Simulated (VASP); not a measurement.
Set up this calculation in VASP 6.6.1, as the native input.

```yaml
Task: relaxation of cell and atoms
Functional: LDA
Potentials_or_basis: VASP PAW LDA potentials, release 64 (Nb_sv, Sn_d, C)
Cutoff: 600 eV
k_mesh: 15 × 15 × 3
Occupations: methfessel-paxton, width 0.1 eV
Spin: no spin polarisation
Further_INCAR_settings: ALGO = Normal; EDIFF = 1e-07; IBRION = 2; EDIFFG = -0.005; NSW = 90; ISIF = 3
```

The structure of Nb2SnC lies in POSCAR:

```
Nb2SnC                                  
1.0
    3.2139921284     -0.0000000000      0.0000000000
   -1.6069960642      2.7833988308      0.0000000000
    0.0000000000     -0.0000000000     13.6504898924
  Nb              Sn              C             
     4     2     2
Direct
     0.3333333300000021    0.6666666699999979    0.0830545033020149
     0.3333333300000021    0.6666666699999979    0.4169454966979851
     0.6666666699999979    0.3333333300000021    0.5830545033020148
     0.6666666699999979    0.3333333300000021    0.9169454966979852
     0.3333333300000021    0.6666666699999979    0.7500000000000000
     0.6666666699999979    0.3333333300000021    0.2500000000000000
     0.0000000000000000    0.0000000000000000    0.0000000000000000
     0.0000000000000000    0.0000000000000000    0.5000000000000000
```

The cell comes from a database or a generator and needn't be the stable form of this composition.

These files were run (other wordings do the same):

INCAR

```
SYSTEM = Nb2SnC
ALGO     = Normal         ! electronic algorithm
EDIFF    = 1E-7           ! SCF threshold, eV
EDIFFG   = -0.005         ! ionic threshold
ENCUT    = 600            ! plane-wave cutoff, eV
IBRION   = 2              ! ionic algorithm
ISIF     = 3              ! what is computed and relaxed
ISMEAR   = 1              ! smearing method
KPAR     = 2            
LASPH    = .True.         ! aspherical terms in the spheres
LCHARG   = .False.        ! write CHGCAR
LREAL    = .False.        ! projectors in reciprocal space
LWAVE    = .False.        ! write WAVECAR
NELM     = 80             ! most SCF steps
NSW      = 90             ! ionic steps
PREC     = Accurate       ! precision mode
SIGMA    = 0.1            ! smearing width, eV
```

KPOINTS

```
k-points
0
Gamma
  15 15 3
  0 0 0
```

Potentials or basis: VASP PAW LDA potentials, release 64 (Nb_sv, Sn_d, C).

The run is started by

```sh
$ cat potpaw_LDA.64/Nb_sv/POTCAR potpaw_LDA.64/Sn_d/POTCAR potpaw_LDA.64/C/POTCAR > POTCAR
$ mpirun -np 2 vasp_std > vasp.out
```

It gave:

The pressure after relaxing is 0.0 GPa. The largest force after relaxing is 0.003 eV/Å. The band gap on the k mesh is none (metal or under the smearing width).

Caveat: the relaxation stopped at its first step, so nothing moved.

Run time: 4.5 min on 2 MPI ranks on Intel(R) Xeon(R) Platinum 8559C (Emerald Rapids), on a shared host, peak memory 0.45 GiB a rank.
